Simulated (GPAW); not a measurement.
# YHg (Pm-3m) in GPAW: settings compared, part 2 of 2

GPAW 26.7.0. The steps go on from the part before.

## Step 3: Relaxation of cell and atoms, LDA

run.py reads:

```python
from ase.filters import FrechetCellFilter
from ase.io import read, write
from ase.optimize import BFGS
from gpaw import GPAW, PW

atoms = read('POSCAR')

calc = GPAW(mode=PW(600),
            xc='LDA',
            kpts={'size': (7, 7, 7), 'gamma': True},
            occupations={'name': 'fermi-dirac', 'width': 0.05},
            nbands=22,
            convergence={'density': 1e-05, 'forces': 0.0001},
            maxiter=150,
            txt='gpaw.txt')
atoms.calc = calc
opt = BFGS(FrechetCellFilter(atoms), trajectory='relax.traj', logfile='-')
done = opt.run(fmax=0.02, steps=60)
calc.write('gs.gpw')
write('result.traj', atoms)
print('Converged:', done)
print('Cell:', atoms.cell.cellpar().round(4))
print('Volume:', round(atoms.get_volume(), 4))
print(atoms.get_scaled_positions().round(5))
```

POSCAR reads:

```
YHg
1.0
    3.6800000000      0.0000000000      0.0000000000
    0.0000000000      3.6800000000      0.0000000000
    0.0000000000      0.0000000000      3.6800000000
Hg Y
1 1
Direct
    0.0000000000      0.0000000000      0.0000000000
    0.5000000000      0.5000000000      0.5000000000
```

Potentials or basis: the program's PAW data sets (release 1.2.1) made for this functional, pw.

On the command line:

```sh
$ OMP_NUM_THREADS=1 python run.py
```

gpaw.txt:

```text
__  _  _
 | _ |_)|_||  |
 |__||  | ||/\| - 26.7.0

Input parameters:
  mode=PW(ecut=600.0),
  convergence={'density': 1e-05, 'forces': 0.0001},
  kpts=MonkhorstPack(size=(7, 7, 7), gamma=True),
  maxiter=150,
  nbands=22,
  occupations=Occupations(name='fermi-dirac', width=0.05),
  xc=XC(name='LDA')

Diagonalizing LCAO Hamiltonian
Converting LCAO to pw mode
   .--------.
  /|        |
 * |        |
 | |        |
 | |  Y     |
 | .--------.
 |/        /
 Hg-------*

Atoms  # Å, Bohr magnetons
|   | symbol |        x |        y |        z |    initial magnetic moments |
|---|--------|----------|----------|----------|-----------------------------|
| 0 |     Hg | 0.000000 | 0.000000 | 0.000000 | ( 0.0000,  0.0000,  0.0000) |
| 1 |      Y | 1.840000 | 1.840000 | 1.840000 | ( 0.0000,  0.0000,  0.0000) |

Unit cell  # Å
| periodic |        x |        y |        z |  lengths |    angles |
|----------|----------|----------|----------|----------|-----------|
|      yes | 3.680000 | 0.000000 | 0.000000 | 3.680000 | 90.000000 |
|      yes | 0.000000 | 3.680000 | 0.000000 | 3.680000 | 90.000000 |
|      yes | 0.000000 | 0.000000 | 3.680000 | 3.680000 | 90.000000 |

Number of symmetries: 48
Symmetry operations  # r_c * U_cc + t_c -> r_c
|    | kind |            matrix            |
|----|------|------------------------------|
|  0 |  E   |  1, 0, 0,  0, 1, 0,  0, 0, 1 |
|  1 |  σ   |  1, 0, 0,  0, 1, 0,  0, 0,-1 |
|  2 |  σ   |  1, 0, 0,  0, 0, 1,  0, 1, 0 |
|  3 |  C4  |  1, 0, 0,  0, 0, 1,  0,-1, 0 |
|  4 |  C4  |  1, 0, 0,  0, 0,-1,  0, 1, 0 |
|  5 |  σ   |  1, 0, 0,  0, 0,-1,  0,-1, 0 |
|  6 |  σ   |  1, 0, 0,  0,-1, 0,  0, 0, 1 |
|  7 |  C2  |  1, 0, 0,  0,-1, 0,  0, 0,-1 |
|  8 |  σ   |  0, 1, 0,  1, 0, 0,  0, 0, 1 |
|  9 |  C2  |  0, 1, 0,  1, 0, 0,  0, 0,-1 |
| 10 |  C3  |  0, 1, 0,  0, 0, 1,  1, 0, 0 |
| 11 |  S6  |  0, 1, 0,  0, 0, 1, -1, 0, 0 |
| 12 |  S6  |  0, 1, 0,  0, 0,-1,  1, 0, 0 |
| 13 |  C3  |  0, 1, 0,  0, 0,-1, -1, 0, 0 |
[... 235 lines left out ...]
Forces  # eV/Ang
|        x |        y |        z |
|----------|----------|----------|
| -0.00000 | -0.00000 | -0.00000 |  # Hg   0
|  0.00000 |  0.00000 |  0.00000 |  # Y    1

Interpolating wave functions to new cell
   .--------.
  /|        |
 * |        |
 | |   Y    |
 | |        |
 | .--------.
 |/        /
 Hg-------*

Atoms  # Å, Bohr magnetons
|   | symbol |         x |         y |         z |    initial magnetic moments |
|---|--------|-----------|-----------|-----------|-----------------------------|
| 0 |     Hg | -0.000000 | -0.000000 | -0.000000 | ( 0.0000,  0.0000,  0.0000) |
| 1 |      Y |  1.833514 |  1.833514 |  1.833514 | ( 0.0000,  0.0000,  0.0000) |

Unit cell  # Å
| periodic |        x |        y |        z |  lengths |    angles |
|----------|----------|----------|----------|----------|-----------|
|      yes | 3.667028 | 0.000000 | 0.000000 | 3.667028 | 90.000000 |
|      yes | 0.000000 | 3.667028 | 0.000000 | 3.667028 | 90.000000 |
|      yes | 0.000000 | 0.000000 | 3.667028 | 3.667028 | 90.000000 |

Number of symmetries: 48
Symmetry operations  # r_c * U_cc + t_c -> r_c
|    | kind |            matrix            |
|----|------|------------------------------|
|  0 |  E   |  1, 0, 0,  0, 1, 0,  0, 0, 1 |
|  1 |  σ   |  1, 0, 0,  0, 1, 0,  0, 0,-1 |
|  2 |  σ   |  1, 0, 0,  0, 0, 1,  0, 1, 0 |
|  3 |  C4  |  1, 0, 0,  0, 0, 1,  0,-1, 0 |
|  4 |  C4  |  1, 0, 0,  0, 0,-1,  0, 1, 0 |
|  5 |  σ   |  1, 0, 0,  0, 0,-1,  0,-1, 0 |
|  6 |  σ   |  1, 0, 0,  0,-1, 0,  0, 0, 1 |
|  7 |  C2  |  1, 0, 0,  0,-1, 0,  0, 0,-1 |
|  8 |  σ   |  0, 1, 0,  1, 0, 0,  0, 0, 1 |
|  9 |  C2  |  0, 1, 0,  1, 0, 0,  0, 0,-1 |
| 10 |  C3  |  0, 1, 0,  0, 0, 1,  1, 0, 0 |
| 11 |  S6  |  0, 1, 0,  0, 0, 1, -1, 0, 0 |
| 12 |  S6  |  0, 1, 0,  0, 0,-1,  1, 0, 0 |
| 13 |  C3  |  0, 1, 0,  0, 0,-1, -1, 0, 0 |
[... 211 lines left out ...]
|         10 |         0.878 |     2.000 |
[... 9 lines left out ...]
|         20 |        12.639 |     0.000 |
|         21 |        16.121 |     0.000 |

No gap
No difference between direct/indirect transitions

Stress tensor  # eV/Ang^3
|         x |         y |        z |
|-----------|-----------|----------|
|  0.015312 | -0.000000 | 0.000000 |
| -0.000000 |  0.015312 | 0.000000 |
|  0.000000 |  0.000000 | 0.015312 |

Forces  # eV/Ang
|        x |        y |        z |
|----------|----------|----------|
| -0.00000 | -0.00000 |  0.00000 |  # Hg   0
|  0.00000 | -0.00000 | -0.00000 |  # Y    1

Interpolating wave functions to new cell

             Y

       Hg

Atoms  # Å, Bohr magnetons
|   | symbol |         x |        y |         z |    initial magnetic moments |
|---|--------|-----------|----------|-----------|-----------------------------|
| 0 |     Hg | -0.000000 | 0.000000 | -0.000000 | ( 0.0000,  0.0000,  0.0000) |
| 1 |      Y |  1.812716 | 1.812716 |  1.812716 | ( 0.0000,  0.0000,  0.0000) |

Unit cell  # Å
| periodic |         x |         y |        z |  lengths |    angles |
|----------|-----------|-----------|----------|----------|-----------|
|      yes |  3.625432 |  0.000000 | 0.000000 | 3.625432 | 90.000000 |
|      yes |  0.000000 |  3.625432 | 0.000000 | 3.625432 | 90.000000 |
|      yes | -0.000000 | -0.000000 | 3.625432 | 3.625432 | 90.000000 |

Number of symmetries: 48
Symmetry operations  # r_c * U_cc + t_c -> r_c
|    | kind |            matrix            |
|----|------|------------------------------|
|  0 |  E   |  1, 0, 0,  0, 1, 0,  0, 0, 1 |
|  1 |  σ   |  1, 0, 0,  0, 1, 0,  0, 0,-1 |
|  2 |  σ   |  1, 0, 0,  0, 0, 1,  0, 1, 0 |
|  3 |  C4  |  1, 0, 0,  0, 0, 1,  0,-1, 0 |
|  4 |  C4  |  1, 0, 0,  0, 0,-1,  0, 1, 0 |
|  5 |  σ   |  1, 0, 0,  0, 0,-1,  0,-1, 0 |
|  6 |  σ   |  1, 0, 0,  0,-1, 0,  0, 0, 1 |
|  7 |  C2  |  1, 0, 0,  0,-1, 0,  0, 0,-1 |
|  8 |  σ   |  0, 1, 0,  1, 0, 0,  0, 0, 1 |
|  9 |  C2  |  0, 1, 0,  1, 0, 0,  0, 0,-1 |
| 10 |  C3  |  0, 1, 0,  0, 0, 1,  1, 0, 0 |
| 11 |  S6  |  0, 1, 0,  0, 0, 1, -1, 0, 0 |
| 12 |  S6  |  0, 1, 0,  0, 0,-1,  1, 0, 0 |
| 13 |  C3  |  0, 1, 0,  0, 0,-1, -1, 0, 0 |
[... 212 lines left out ...]
|         10 |         1.184 |     2.000 |
[... 9 lines left out ...]
|         20 |        13.155 |     0.000 |
|         21 |        16.957 |     0.000 |

No gap
No difference between direct/indirect transitions

Stress tensor  # eV/Ang^3
|         x |         y |         z |
|-----------|-----------|-----------|
| -0.000947 |  0.000000 |  0.000000 |
|  0.000000 | -0.000947 |  0.000000 |
|  0.000000 |  0.000000 | -0.000947 |

Forces  # eV/Ang
|       x |       y |       z |
|---------|---------|---------|
| 0.00000 | 0.00000 | 0.00000 |  # Hg   0
| 0.00000 | 0.00000 | 0.00000 |  # Y    1

Interpolating wave functions to new cell

             Y

       Hg

Atoms  # Å, Bohr magnetons
|   | symbol |         x |        y |         z |    initial magnetic moments |
|---|--------|-----------|----------|-----------|-----------------------------|
| 0 |     Hg | -0.000000 | 0.000000 | -0.000000 | ( 0.0000,  0.0000,  0.0000) |
| 1 |      Y |  1.813883 | 1.813883 |  1.813883 | ( 0.0000,  0.0000,  0.0000) |

Unit cell  # Å
| periodic |         x |         y |        z |  lengths |    angles |
|----------|-----------|-----------|----------|----------|-----------|
|      yes |  3.627765 | -0.000000 | 0.000000 | 3.627765 | 90.000000 |
|      yes | -0.000000 |  3.627765 | 0.000000 | 3.627765 | 90.000000 |
|      yes | -0.000000 |  0.000000 | 3.627765 | 3.627765 | 90.000000 |

Number of symmetries: 48
Symmetry operations  # r_c * U_cc + t_c -> r_c
|    | kind |            matrix            |
|----|------|------------------------------|
|  0 |  E   |  1, 0, 0,  0, 1, 0,  0, 0, 1 |
|  1 |  σ   |  1, 0, 0,  0, 1, 0,  0, 0,-1 |
|  2 |  σ   |  1, 0, 0,  0, 0, 1,  0, 1, 0 |
|  3 |  C4  |  1, 0, 0,  0, 0, 1,  0,-1, 0 |
|  4 |  C4  |  1, 0, 0,  0, 0,-1,  0, 1, 0 |
|  5 |  σ   |  1, 0, 0,  0, 0,-1,  0,-1, 0 |
|  6 |  σ   |  1, 0, 0,  0,-1, 0,  0, 0, 1 |
|  7 |  C2  |  1, 0, 0,  0,-1, 0,  0, 0,-1 |
|  8 |  σ   |  0, 1, 0,  1, 0, 0,  0, 0, 1 |
|  9 |  C2  |  0, 1, 0,  1, 0, 0,  0, 0,-1 |
| 10 |  C3  |  0, 1, 0,  0, 0, 1,  1, 0, 0 |
| 11 |  S6  |  0, 1, 0,  0, 0, 1, -1, 0, 0 |
| 12 |  S6  |  0, 1, 0,  0, 0,-1,  1, 0, 0 |
| 13 |  C3  |  0, 1, 0,  0, 0,-1, -1, 0, 0 |
[... 209 lines left out ...]
|         10 |         1.167 |     2.000 |
[... 9 lines left out ...]
|         20 |        13.125 |     0.000 |
|         21 |        16.909 |     0.000 |

No gap
No difference between direct/indirect transitions

Stress tensor  # eV/Ang^3
|         x |         y |         z |
|-----------|-----------|-----------|
|  0.000038 | -0.000000 | -0.000000 |
| -0.000000 |  0.000038 |  0.000000 |
| -0.000000 |  0.000000 |  0.000038 |

Forces  # eV/Ang
|        x |        y |       z |
|----------|----------|---------|
| -0.00000 | -0.00000 | 0.00000 |  # Hg   0
|  0.00000 | -0.00000 | 0.00000 |  # Y    1

# Writing to gs.gpw (mode='')
```

What came out:

* Free energy: -8.2863 eV
* Relaxed volume: 23.87 Å³/atom
* Relaxed cell: a = 3.628 Å, b = 3.628 Å, c = 3.628 Å, α = 90.00°, β = 90.00°, γ = 90.00°
* Space group after relaxing (to 0.05 Å): Pm-3m (No. 221)
* Energy gained by relaxing: 10.4 meV/atom
* Ionic steps: 4
* Pressure after relaxing: 0.0 GPa
* Band gap on the k mesh: none (metal or under the smearing width)

Step by step:
```
step  energy change (eV)  largest force (eV/Å)  pressure (GPa)  volume (Å³)
   1              0.0000                0.0000           -3.18        49.84
   2             -0.0091                0.0000           -2.45        49.31
   3             -0.0208                0.0000            0.15        47.65
   4             -0.0208                0.0000           -0.01        47.74
```

Final structure:
```cif
data_structure
_symmetry_space_group_name_H-M 'P 1'
_symmetry_Int_Tables_number 1
_cell_length_a 3.6278
_cell_length_b 3.6278
_cell_length_c 3.6278
_cell_angle_alpha 90.000
_cell_angle_beta 90.000
_cell_angle_gamma 90.000
_cell_volume 47.74
loop_
_atom_site_label
_atom_site_type_symbol
_atom_site_fract_x
_atom_site_fract_y
_atom_site_fract_z
_atom_site_occupancy
Hg1 Hg 0.00000 0.00000 0.00000 1
Y1 Y 0.50000 0.50000 0.50000 1
```

Levels at points of the mesh, in eV from the Fermi level:
```tsv
k point	band 10	band 11	band 12	band 13	band 14	band 15	band 16	band 17	band 18
(0.00, 0.00, 0.00)	-7.99	-7.34	-7.34	-7.34	0.27	0.27	3.99	3.99	3.99
```

Caveat: the real-space grid changes only in steps as the cell moves. LDA usually gives volumes a few per cent too small.

## Step 4: Relaxation of cell and atoms, PBE

run.py, as its differences from that of step 3:

```diff
@@ -1,3 +1,4 @@
+from ase import Atoms
 from ase.filters import FrechetCellFilter
-from ase.io import read, write
+from ase.io import write
 from ase.optimize import BFGS
@@ -5,6 +6,12 @@
 
-atoms = read('POSCAR')
+atoms = Atoms(['Hg', 'Y'],
+              cell=[[3.68, 0.0, 0.0],
+                    [0.0, 3.68, 0.0],
+                    [0.0, 0.0, 3.68]],
+              scaled_positions=[[0.0, 0.0, 0.0],
+                                [0.5, 0.5, 0.5]],
+              pbc=True)
 
 calc = GPAW(mode=PW(600),
-            xc='LDA',
+            xc='PBE',
             kpts={'size': (7, 7, 7), 'gamma': True},
```

Potentials or basis: GPAW PAW data sets (gpaw-data 1.2.1), pw.

On the command line:

```sh
$ OMP_NUM_THREADS=1 python run.py
```

It converged, with:

```
Free energy                            : -6.6933 eV
Relaxed volume                         : 25.91 Å³/atom
Relaxed cell                           : a = 3.728 Å, b = 3.728 Å, c = 3.728 Å, α = 90.00°, β = 90.00°, γ = 90.00°
Space group after relaxing (to 0.05 Å) : Pm-3m (No. 221)
Energy gained by relaxing              : 9.1 meV/atom
Ionic steps                            : 3
Pressure after relaxing                : 0.1 GPa
Band gap on the k mesh                 : none (metal or under the smearing width)
```

Step by step:
```csv
step,energy change (eV),largest force (eV/Å),pressure (GPa),volume (Å³)
1,0.0000,0.0000,2.92,49.84
2,-0.0078,0.0000,2.17,50.32
3,-0.0183,0.0000,0.10,51.82
```

Final structure:
```
Hg Y
1.0
     3.72829    0.00000    0.00000
     0.00000    3.72829    0.00000
     0.00000    0.00000    3.72829
Hg Y
1 1
Direct
  0.00000 0.00000 0.00000
  0.50000 0.50000 0.50000
```

Levels at points of the mesh, in eV from the Fermi level:
```csv
k point,band 10,band 11,band 12,band 13,band 14,band 15,band 16,band 17,band 18
"(0.00, 0.00, 0.00)",-7.71,-7.20,-7.20,-7.20,0.25,0.25,3.63,3.63,3.63
```

Caveat: the real-space grid changes only in steps as the cell moves.

## Step 5: Relaxation of cell and atoms, PBEsol

run.py reads:

```python
from ase.filters import FrechetCellFilter
from ase.io import read, write
from ase.optimize import BFGS
from gpaw import GPAW, PW, setup_paths

setup_paths.insert(0, '.')

atoms = read('YHg.xyz')

calc = GPAW(mode=PW(600),
            xc='PBEsol',
            kpts={'size': (7, 7, 7), 'gamma': True},
            occupations={'name': 'fermi-dirac', 'width': 0.05},
            nbands=22,
            convergence={'density': 1e-05, 'forces': 0.0001},
            maxiter=150,
            txt='gpaw.txt')
atoms.calc = calc
opt = BFGS(FrechetCellFilter(atoms), trajectory='relax.traj', logfile='-')
done = opt.run(fmax=0.02, steps=60)
calc.write('gs.gpw')
write('result.traj', atoms)
print('Converged:', done)
print('Cell:', atoms.cell.cellpar().round(4))
print('Volume:', round(atoms.get_volume(), 4))
print(atoms.get_scaled_positions().round(5))
```

YHg.xyz reads:

```xyz
2
Lattice="3.6800000000 0.0000000000 0.0000000000 0.0000000000 3.6800000000 0.0000000000 0.0000000000 0.0000000000 3.6800000000" Properties=species:S:1:pos:R:3 pbc="T T T"
Hg     0.0000000000      0.0000000000      0.0000000000
Y      1.8400000000      1.8400000000      1.8400000000
```

Potentials or basis: PAW data sets generated in the run's folder for this functional, pw.

On the command line:

```sh
$ gpaw-setup -f PBEsol Hg Y
$ OMP_NUM_THREADS=1 python run.py
```

The run converged. Its results:

```yaml
Free_energy: -7.6244 eV
Relaxed_volume: 24.70 Å³/atom
Relaxed_cell: a = 3.669 Å, b = 3.669 Å, c = 3.669 Å, α = 90.00°, β = 90.00°, γ = 90.00°
Space_group_after_relaxing_to_0.05_Å: Pm-3m (No. 221)
Energy_gained_by_relaxing: 0.4 meV/atom
Ionic_steps: 3
Pressure_after_relaxing: 0.0 GPa
Band_gap_on_the_k_mesh: none (metal or under the smearing width)
```

The path:
```
step  energy change (eV)  largest force (eV/Å)  pressure (GPa)  volume (Å³)
   1              0.0000                0.0000           -0.64        49.84
   2             -0.0003                0.0000           -0.49        49.73
   3             -0.0008                0.0000            0.01        49.39
```

Final structure:
```
Hg Y
1.0
     3.66902    0.00000    0.00000
     0.00000    3.66902    0.00000
     0.00000    0.00000    3.66902
Hg Y
1 1
Direct
  0.00000 0.00000 0.00000
  0.50000 0.50000 0.50000
```

Levels at points of the mesh, in eV from the Fermi level:
| k point | band 10 | band 11 | band 12 | band 13 | band 14 | band 15 | band 16 | band 17 | band 18 |
| --- | --- | --- | --- | --- | --- | --- | --- | --- | --- |
| (0.00, 0.00, 0.00) | -7.86 | -7.26 | -7.26 | -7.26 | 0.27 | 0.27 | 3.87 | 3.87 | 3.87 |

Caveat: the real-space grid changes only in steps as the cell moves. Spin-orbit coupling is left out, which matters for the levels of Hg.

## Step 6: Overview

```tsv
task	level	potentials or basis	cell	optimizer	fmax	max steps	convergence	gap on the mesh (eV)	pressure (GPa)	relaxed volume (Å³/atom)
single point	PBE	GPAW PAW data sets (gpaw-data 1.2.1), pw	as given	-	-	-	-	none	2.9	-
relaxation of cell and atoms	LDA	the program's PAW data sets (release 1.2.1) made for this functional, pw	relaxed	BFGS	0.02 eV/Å	60	density=1e-05 forces=0.0001	none	0.0	23.87
relaxation of cell and atoms	PBE	GPAW PAW data sets (gpaw-data 1.2.1), pw	relaxed	BFGS	0.02 eV/Å	60	density=1e-05 forces=0.0001	none	0.1	25.91
relaxation of cell and atoms	PBEsol	PAW data sets generated in the run's folder for this functional, pw	relaxed	BFGS	0.02 eV/Å	60	density=1e-05 forces=0.0001	none	0.0	24.70
```

Alike in all rows: no spin polarisation; k mesh 7 × 7 × 7; cutoff (eV) 600; smearing fermi-dirac 0.05 eV.

Caveats: the real-space grid changes only in steps as the cell moves (some runs); the density grid can change from cell to cell, which puts small steps into energies and stress (some runs).

Total energies depend on the potentials used, so only differences within one code and one set of settings carry meaning.
